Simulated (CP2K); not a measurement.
Runs of CP2K 2026.2 on TiRh. The structure is cubic, space group Pm-3m (No. 221). Conventional cell: a = 3.115 Å, b = 3.115 Å, c = 3.115 Å, α = 90.00°, β = 90.00°, γ = 90.00°. Rh (site symmetry m-3m) is surrounded by 8 Ti at 2.70 Å. Around Ti (site symmetry m-3m) lie 8 Rh at 2.70 Å. The cell comes from a database or a generator and needn't be the stable form of this composition.

```csv
potentials or basis,gap on the mesh (eV),pressure (GPa)
"POTENTIAL_UZH Rh GTH-PBE-q17, Ti GTH-PBE-q12; TZV2P-MOLOPT-PBE-GTH basis",none,-0.1
"POTENTIAL_UZH Rh GTH-PBE-q17, Ti GTH-PBE-q12; DZVP-MOLOPT-PBE-GTH basis",none,(b)
"POTENTIAL_UZH Rh GTH-PBE-q17, Ti GTH-PBE-q12; TZVP-MOLOPT-PBE-GTH basis",none,-0.2
"POTENTIAL_UZH Rh GTH-PBE-q17, Ti GTH-PBE-q12; ccGRB-D basis",none,(a)
"GTH_POTENTIALS Rh GTH-PBE-q9, Ti GTH-PBE-q12; TZVP-MOLOPT-SR-GTH basis",none,0.1
```

Alike in all rows: task atomic charges; level PBE; no spin polarisation; cell as given; k mesh 9 × 9 × 9; smearing fermi-dirac 0.05 eV.

Task: Estimate the missing entries.

Result: (a) -0.4; (b) -0.8.

Caveats: the basis of atomic orbitals isn't converged, which shifts pressures, moduli and gaps.

A k mesh can miss the band edges, and the runs leave out spin-orbit coupling on Rh.

A gap of «none» marks a metal or a gap under the smearing width.

The runs don't all hold the same shells in valence.

Run times: 5 timed runs behind this (inputs of 2 atoms) took 38 s to 2.3 min of wall time each (median 86 s), on one thread of Arm Neoverse V1. Launch command: `OMP_NUM_THREADS=1 cp2k.psmp -i tirh_charges.inp -o tirh_charges.out`. The hosts were shared with other jobs.
